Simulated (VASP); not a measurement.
# CdTe (P6_3mc) in VASP: a series of runs

One crystal, CdTe, is run at these levels: r2SCAN; tasks: single point.

Everything below comes from runs of VASP 6.6.1. Logs are shortened: lines on timing, memory, paths and dates and some standing lists are left out, and cuts for length are marked.

**1. The crystal as given**

It takes space group P6_3mc (No. 186, hexagonal). The conventional cell has a = 4.633 Å, b = 4.633 Å, c = 7.602 Å, α = 90.00°, β = 90.00°, γ = 120.00°. Te (site symmetry 3m) is surrounded by 4 Cd at 2.84 to 2.85 Å. Cd (site symmetry 3m) is surrounded by 4 Te at 2.84 to 2.85 Å.

Measurements of this composition are mostly on another form, of space group No. 216.

**2. Single point, r2SCAN**

INCAR reads:

```
PREC = Accurate
ENCUT = 400
EDIFF = 1E-6
ISMEAR = 0
SIGMA = 0.05
LREAL = F
LASPH = T
NELM = 100
ALGO = Normal
ISIF = 2
LWAVE = F
LCHARG = F
METAGGA = R2SCAN
LMIXTAU = T
NBANDS = 26
ADDGRID = F
```

KPOINTS reads:

```
regular mesh
0
Gamma
  6 6 3
```

POSCAR reads:

```
CdTe
1.0
    4.6332671542      0.0000000000      0.0000000000
   -2.3166335771      4.0125270580      0.0000000000
    0.0000000000      0.0000000000      7.6024321800
Te Cd
2 2
Direct
    0.6312480000      0.3140710000      0.8723160000
    0.3231920000      0.6621250000      0.3836760000
    0.6530250000      0.3292040000      0.5078560000
    0.3374040000      0.6721380000      0.0060030000
```

Potentials or basis: VASP PAW PBE potentials, release 64 (Te, Cd).

Launch:

```bash
$ cat potpaw_PBE.64/Te/POTCAR potpaw_PBE.64/Cd/POTCAR > POTCAR
$ mpirun -np 1 vasp_std > vasp.out
```

OUTCAR:

```text
PREC = Accurate
   ENCUT = 400
   EDIFF = 1E-6
   ISMEAR = 0
   LREAL = F
   LASPH = T
   NELM = 100
   ISIF = 2
   METAGGA = R2SCAN

 Found     56 irreducible k-points:

 Following reciprocal coordinates:
            Coordinates               Weight
  0.000000  0.000000  0.000000      1.000000
  0.166667  0.000000  0.000000      2.000000
  0.000000  0.166667  0.000000      2.000000
 -0.166667  0.166667  0.000000      2.000000
  0.333333  0.000000  0.000000      2.000000
  0.000000  0.333333  0.000000      2.000000
   k-points           NKPTS =     56   k-points in BZ     NKDIM =     56   number of bands    NBANDS=     26
   number of dos      NEDOS =    301   number of ions     NIONS =      4
   total plane-waves  NPLWV =  45000
   dimension x,y,z NGX =    30 NGY =   30 NGZ =   50
   dimension x,y,z NGXF=    60 NGYF=   60 NGZF=  100
   ions per type =               2   2
   NGX,Y,Z   is equivalent  to a cutoff of  10.76, 10.76, 10.93 a.u.
   NGXF,Y,Z  is equivalent  to a cutoff of  21.53, 21.53, 21.87 a.u.
 SYSTEM =  unknown system
   PREC   = accura    normal or accurate (medium, high low for compatibility)
   ISTART =      0    job   : 0-new  1-cont  2-samecut
   ICHARG =      2    charge: 1-file 2-atom 10-const
   ISPIN  =      1    spin polarized calculation?
   LNONCOLLINEAR =      F non collinear calculations
   LSORBIT =      F    spin-orbit coupling
   LASPH  =      T    aspherical Exc in radial PAW
   ENCUT  =  400.0 eV  29.40 Ry    5.42 a.u.   7.56  7.56 12.40*2*pi/ulx,y,z
   NELM   =    100;   NELMIN=  2; NELMDL= -5     # of ELM steps
   EDIFF  = 0.1E-05   stopping-criterion for ELM
   LREAL  =      F    real-space projection
   EDIFFG = 0.1E-04   stopping-criterion for IOM
   NSW    =      0    number of steps for IOM
   IBRION =     -1    ionic relax: 0-MD 1-quasi-New 2-CG
   NFREE  =      0    steps in history (QN), initial steepest desc. (CG)
   ISIF   =      2    stress and relaxation
   ISYM   =      2    0-nonsym 1-usesym 2-fastsym
   POTIM  = 0.5000    time-step for ionic-motion
   TEBEG  =    0.0;   TEEND  =   0.0 temperature during run
   PSTRESS=    0.0 pullay stress
   NELECT =      36.0000    total number of electrons
   NUPDOWN=      -1.0000    fix difference up-down
   EMIN   =  10.00;   EMAX   =-10.00  energy-range for DOS
   EFERMI =   0.00;   METHOD = LEGACY
   ISMEAR =     0;   SIGMA  =   0.05  broadening in eV -4-tet -1-fermi 0-gaus
   EFERMI_NEDOS =   21; number of points for ismear=-14 and -15
   IALGO  =     38    algorithm
   IMIX   =      4    mixing-type and parameters
     AMIX     =   0.40;   BMIX     =  1.00
     AMIX_MAG =   1.60;   BMIX_MAG =  1.00
  volume/ion in A,a.u.               =      35.33       238.45
  Fermi-wavevector in a.u.,A,eV,Ry     =   1.037743  1.961049 14.652250  1.076910
  Thomas-Fermi vector in A             =   2.172195
   LORBIT       =      0    0 simple, 1 ext, 2 COOP (PROOUT), +10 PAW based schemes
   METAGGA = R2SCAN    functional components
   LHFCALC =     F    Hartree Fock is set to
   AEXX    =    0.0000 exact exchange contribution
   IVDW    =     0    specifies the selected vdW correction
   LEPSILON=     F    determine dielectric tensor
   LRPA    =     F    only Hartree local field effects (RPA)
 non-spin polarized calculation
 Gauss-broadening in eV      SIGMA  =   0.05
  energy-cutoff  :      400.00
  volume of cell :      141.34
 maximum number of plane-waves:      2583
   NGX = 15   NGY = 15   NGZ = 25

 number of electron      35.9999998 magnetization

 Free energy of the ion-electron system (eV)
  ---------------------------------------------------
  ext. energy  EPLUGINS =         0.00000000
  ---------------------------------------------------
  free energy    TOTEN  =       -93.20602187 eV

  energy without entropy =      -93.20602187  energy(sigma->0) =      -93.20602187

 E-fermi :   2.0415     XC(G=0):  -8.9227

 val. band max:        1.8346462320   @ k =   0.0000   0.0000   0.0000
 cond. band min:       2.9781864626   @ k =   0.0000   0.0000   0.0000
 fundamental gap:      1.1435402306
 Fermi energy:         2.0415447638

 k-point     1 :       0.0000    0.0000    0.0000
  band No.  band energies     occupation
      1      -9.5643      2.00000
      2      -9.1803      2.00000
      3      -6.7111      2.00000
      4      -6.6986      2.00000
      5      -6.6600      2.00000
      6      -6.6410      2.00000
[... 18 lines left out ...]
     25       8.1731      0.00000
     26       9.4426      0.00000

 k-point     2 :       0.1667    0.0000    0.0000
  band No.  band energies     occupation
      1      -9.4829      2.00000
      2      -9.1449      2.00000
      3      -6.6986      2.00000
      4      -6.6862      2.00000
      5      -6.6211      2.00000
      6      -6.6104      2.00000
[... 18 lines left out ...]
     25       8.6007      0.00000
     26       8.8073      0.00000

 k-point     3 :       0.0000    0.1667    0.0000
  band No.  band energies     occupation
      1      -9.4778      2.00000
      2      -9.1446      2.00000
      3      -6.6870      2.00000
      4      -6.6619      2.00000
      5      -6.6298      2.00000
      6      -6.6089      2.00000
[... 18 lines left out ...]
     25       8.5764      0.00000
     26       8.6872      0.00000

 k-point     4 :      -0.1667    0.1667    0.0000
  band No.  band energies     occupation
      1      -9.4780      2.00000
      2      -9.1443      2.00000
      3      -6.6909      2.00000
      4      -6.6605      2.00000
      5      -6.6261      2.00000
      6      -6.6111      2.00000
[... 18 lines left out ...]
     25       8.5868      0.00000
     26       8.6933      0.00000

 k-point     5 :       0.3333    0.0000    0.0000
  band No.  band energies     occupation
      1      -9.3115      2.00000
      2      -9.0832      2.00000
      3      -6.6754      2.00000
      4      -6.6656      2.00000
      5      -6.5807      2.00000
      6      -6.5456      2.00000
[... 18 lines left out ...]
     25       9.1773      0.00000
     26       9.5000      0.00000

 k-point     6 :       0.0000    0.3333    0.0000
  band No.  band energies     occupation
      1      -9.2923      2.00000
      2      -9.0860      2.00000
      3      -6.6477      2.00000
      4      -6.6224      2.00000
      5      -6.5733      2.00000
      6      -6.5426      2.00000
[... 18 lines left out ...]
     25       8.9632      0.00000
     26       9.6356      0.00000

 [... further k-points ...]

------------------------ aborting loop because EDIFF is reached ----------------------------------------

  FORCE on cell =-STRESS in cart. coord.  units (eV):
  Direction    XX          YY          ZZ          XY          YZ          ZX
  --------------------------------------------------------------------------------------
  -------------------------------------------------------------------------------------
  Total       -0.6046459      0.2503490      0.2223154     -0.5742176     -0.3042301     -0.2266688
  in kB       -6.8541540      2.8379096      2.5201258     -6.5092237     -3.4486959     -2.5694758
  external PRESSURE =      -0.4987062 kB  Pullay stress =       0.0000000 kB

 VOLUME and BASIS-vectors are now :
 -----------------------------------------------------------------------------
  energy-cutoff  :      400.00
  volume of cell :      141.34
      direct lattice vectors                 reciprocal lattice vectors
     4.633267154  0.000000000  0.000000000     0.215830421  0.124609752  0.000000000
    -2.316633577  4.012527058  0.000000000     0.000000000  0.249219503  0.000000000
     0.000000000  0.000000000  7.602432180     0.000000000  0.000000000  0.131536852

 POSITION                                       TOTAL-FORCE (eV/Angst)
 -----------------------------------------------------------------------------------
      2.19715      1.26022      6.63172         0.367926      0.361753      0.422893
     -0.03647      2.65679      2.91687        -0.089163     -0.004299     -0.261068
      2.26299      1.32094      3.86094         0.060523     -0.016292     -0.255379
      0.00619      2.69697      0.04564        -0.339287     -0.341162      0.093554
 -----------------------------------------------------------------------------------
    total drift:                                0.000293      0.000783      0.002548

  FREE ENERGIE OF THE ION-ELECTRON SYSTEM (eV)
  ---------------------------------------------------
  free  energy   TOTEN  =       -93.2060218729 eV

  energy  without entropy=      -93.2060218729  energy(sigma->0) =      -93.20602187
```

Wall time 8.5 min (1 thread of Intel Xeon 6975P-C (Granite Rapids), shared host); peak memory 0.28 GiB.

These settings aren't checked as converged: the numbers below hold their error.

Results:

```
Free energy            : -93.2060 eV
Pressure               : 0.0 GPa
Largest force          : 0.667 eV/Å
Band gap on the k mesh : 1.14 eV, direct
```

Caveat: the PAW data sets were made with another functional, which shifts forces and pressure a little; spin-orbit coupling is left out, which moves the levels of the heavy elements.

**3. Single point, r2SCAN**

Changes to INCAR since step 2:

```diff
@@ -4,3 +4,3 @@
 ISMEAR = 0
-SIGMA = 0.05
+SIGMA = 0.5
 LREAL = F
```

KPOINTS is that of step 2.

POSCAR reads:

```
CdTe
1.0
    4.6332671542      0.0000000000      0.0000000000
   -2.3166335771      4.0125270580      0.0000000000
    0.0000000000      0.0000000000      7.6024321800
Te Cd
2 2
Direct
    0.6666666667      0.3333333333      0.8746354400
    0.3333333333      0.6666666667      0.3746354400
    0.6666666667      0.3333333333      0.5003645600
    0.3333333333      0.6666666667      0.0003645600
```

Potentials or basis: VASP PAW PBE potentials, release 64 (Te, Cd).

Launch:

```bash
$ cat potpaw_PBE.64/Te/POTCAR potpaw_PBE.64/Cd/POTCAR > POTCAR
$ mpirun -np 1 vasp_std > vasp.out
```

OUTCAR:

```text
PREC = Accurate
   ENCUT = 400
   EDIFF = 1E-6
   ISMEAR = 0
   LREAL = F
   LASPH = T
   NELM = 100
   ISIF = 2
   METAGGA = R2SCAN

 Found     14 irreducible k-points:

 Following reciprocal coordinates:
            Coordinates               Weight
  0.000000  0.000000  0.000000      1.000000
  0.166667  0.000000  0.000000      6.000000
  0.333333  0.000000  0.000000      6.000000
  0.500000  0.000000  0.000000      3.000000
  0.166667  0.166667  0.000000      6.000000
  0.333333  0.166667  0.000000     12.000000
   k-points           NKPTS =     14   k-points in BZ     NKDIM =     14   number of bands    NBANDS=     26
   number of dos      NEDOS =    301   number of ions     NIONS =      4
   total plane-waves  NPLWV =  45000
   dimension x,y,z NGX =    30 NGY =   30 NGZ =   50
   dimension x,y,z NGXF=    60 NGYF=   60 NGZF=  100
   ions per type =               2   2
   NGX,Y,Z   is equivalent  to a cutoff of  10.76, 10.76, 10.93 a.u.
   NGXF,Y,Z  is equivalent  to a cutoff of  21.53, 21.53, 21.87 a.u.
 SYSTEM =  unknown system
   PREC   = accura    normal or accurate (medium, high low for compatibility)
   ISTART =      0    job   : 0-new  1-cont  2-samecut
   ICHARG =      2    charge: 1-file 2-atom 10-const
   ISPIN  =      1    spin polarized calculation?
[... 55 lines left out ...]

 val. band max:        1.7851593374   @ k =   0.0000   0.0000   0.0000
 cond. band min:       2.9775973439   @ k =   0.0000   0.0000   0.0000
 fundamental gap:      1.1924380066
 Fermi energy:         2.5279408984

 k-point     1 :       0.0000    0.0000    0.0000
  band No.  band energies     occupation
      1      -9.5475      2.00000
      2      -9.1720      2.00000
      3      -6.6708      2.00000
      4      -6.6653      2.00000
      5      -6.6652      2.00000
      6      -6.6189      2.00000
[... 163 lines left out ...]
     25       9.2876      0.00000
     26       9.3974      0.00000

 [... further k-points ...]

------------------------ aborting loop because EDIFF is reached ----------------------------------------

  FORCE on cell =-STRESS in cart. coord.  units (eV):
  Direction    XX          YY          ZZ          XY          YZ          ZX
  --------------------------------------------------------------------------------------
  -------------------------------------------------------------------------------------
  Total       -0.2127823     -0.2127823     -0.2320798      0.0000000      0.0000000     -0.0000000
  in kB       -2.4120600     -2.4120600     -2.6308137      0.0000000      0.0000000     -0.0000000
  external PRESSURE =      -2.4849779 kB  Pullay stress =       0.0000000 kB

 VOLUME and BASIS-vectors are now :
 -----------------------------------------------------------------------------
  energy-cutoff  :      400.00
  volume of cell :      141.34
      direct lattice vectors                 reciprocal lattice vectors
     4.633267154  0.000000000  0.000000000     0.215830421  0.124609752  0.000000000
    -2.316633577  4.012527058  0.000000000     0.000000000  0.249219503  0.000000000
     0.000000000  0.000000000  7.602432180     0.000000000  0.000000000  0.131536852

 POSITION                                       TOTAL-FORCE (eV/Angst)
 -----------------------------------------------------------------------------------
      2.31663      1.33751      6.64936         0.000000      0.000000     -0.001048
     -0.00000      2.67502      2.84814        -0.000000      0.000000     -0.001048
      2.31663      1.33751      3.80399        -0.000000      0.000000      0.001048
     -0.00000      2.67502      0.00277         0.000000      0.000000      0.001048
 -----------------------------------------------------------------------------------
    total drift:                                0.000000      0.000000     -0.006042

  FREE ENERGIE OF THE ION-ELECTRON SYSTEM (eV)
  ---------------------------------------------------
  free  energy   TOTEN  =       -93.2696560047 eV

  energy  without entropy=      -93.2665953686  energy(sigma->0) =      -93.26812569
```

stdout:

```text
POSCAR found type information on POSCAR TeCd
 POSCAR found :  2 types and       4 ions
 scaLAPACK will be used
 -----------------------------------------------------------------------------
|                                                                             |
|                                                                             |
|     You enforced a specific xc type in the INCAR file but a different       |
|     I HOPE YOU KNOW WHAT YOU ARE DOING!                                     |
|                                                                             |
 -----------------------------------------------------------------------------

 LDA part: xc-table for (None), standard interpolation
 POSCAR, INCAR and KPOINTS ok, starting setup
 FFT: planning ... GRIDC
 FFT: planning ... GRID_SOFT
 FFT: planning ... GRID
 WAVECAR not read
 entering main loop
```

Wall time 2 min (1 thread of Intel Xeon 6975P-C (Granite Rapids), shared host); peak memory 0.21 GiB.

These settings aren't checked as converged: the numbers below hold their error.

What came out:

- Free energy: -93.2697 eV
- Pressure: -0.2 GPa
- Band gap on the k mesh: 1.19 eV, direct

Caveat: the PAW data sets were made with another functional, which shifts forces and pressure a little; spin-orbit coupling is left out, which moves the levels of the heavy elements.
